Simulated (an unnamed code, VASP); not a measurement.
# Two plane-wave programs on TiTe

The input INCAR:

```
PREC = Accurate
ENCUT = 600
EDIFF = 1E-6
ISMEAR = 0
SIGMA = 0.1
LREAL = False
LASPH = True
NELM = 100
ALGO = Fast
ISIF = 3
LWAVE = False
LCHARG = False
GGA = PE
IBRION = 2
NSW = 60
EDIFFG = -0.04
```

The input KPOINTS:

```
regular mesh
0
Gamma
  6 6 4
```

Contents of POSCAR:

```
TiTe
1.0
    3.8420000000      0.0000000000      0.0000000000
   -1.9210000000      3.3272700000      0.0000000000
    0.0000000000      0.0000000000      6.4030000000
Ti Te
2 2
Direct
    0.0000000000      0.0000000000      0.0000000000
    0.0000000000      0.0000000000      0.5000000000
    0.3333330000      0.6666670000      0.2500000000
    0.6666670000      0.3333330000      0.7500000000
```

Input for the unnamed code:

```yaml
crystal:
  lattice:
    - [3.842, 0.0, 0.0]
    - [-1.921, 3.32727, 0.0]
    - [0.0, 0.0, 6.403]
  atoms:
    - { symbol: Ti, position: [0.0, 0.0, 0.0] }
    - { symbol: Ti, position: [0.0, 0.0, 0.5] }
    - { symbol: Te, position: [0.333333, 0.666667, 0.25] }
    - { symbol: Te, position: [0.666667, 0.333333, 0.75] }
basis:
  ecutwfc: 420
kpoints:
  mp_grid: { grid: [6, 6, 4] }
hamiltonian:
  xc: pbe
scf:
  occupations: { method: gaussian, width: 0.1 }
output:
  forces: true
  stress: true
  eigenvalues: true
relax:
  adjacent_minimum: "off"
  f_tol: 0.04
  max_steps: 40
  cell: { stress_tol: 0.4 }
```

Alike in both runs: task relaxation of cell and atoms; functional PBE; k mesh 6 × 6 × 4; occupations gaussian, width 0.1 eV; no spin polarisation.

|  | VASP | unnamed code |
| --- | --- | --- |
| version | VASP 6.6.1 | unnamed code |
| potentials or method | VASP PAW PBE potentials, release 64 (Ti_sv, Te) | scalar-relativistic, plane waves, PAW |
| plane-wave cutoff (eV) | 600 | 420 |
| valence electrons in the cell | 36 | 56 |

VASP gave:

| Property | Result |
| --- | --- |
| gap on the k mesh at the Fermi level, each at its own relaxed structure (eV) | none |
| relaxed volume (Å³/atom) | 21.39 |
| relaxed cell length with the largest relative difference (Å) | 3.689 |
| energy change over the relaxation (meV/atom) | -85 |

Estimate the unnamed code's values.

gap on the k mesh at the Fermi level, each at its own relaxed structure (eV): none; relaxed volume (Å³/atom): 21.38; relaxed cell length with the largest relative difference (Å): 3.688; energy change over the relaxation (meV/atom): -85.

A gap of «none» marks a metal or a gap that the smearing closes. The two sets of potentials don't hold the same shells in valence. The unnamed code warned: «structure_snapped_to_symmetry».

The runs have no spin-orbit coupling, so splittings on Te are missing. PBE usually gives volumes a little too large and moduli too small. Zero-point motion and thermal expansion aren't in these numbers.

Run times:

|  | unnamed code | VASP |
| --- | --- | --- |
| wall time | 55 s | not given |
| run on | 1 thread | 1 core |
| processor | Arm Neoverse N1 | AMD EPYC 7R13 (Zen 3) |
| launch command | `dft run input.yaml --threads 1 --pin off --max-ram 2560MiB --backend cpu --events-out ev --progress --plain --runs-dir out` | `mpirun -np 1 vasp_std > vasp.out` |

Each run was timed once on a host shared with other jobs, which can slow it. The unnamed code's time covers its whole relaxation, of 8 steps. The unnamed code was a development build. These times show the scale of the cost.
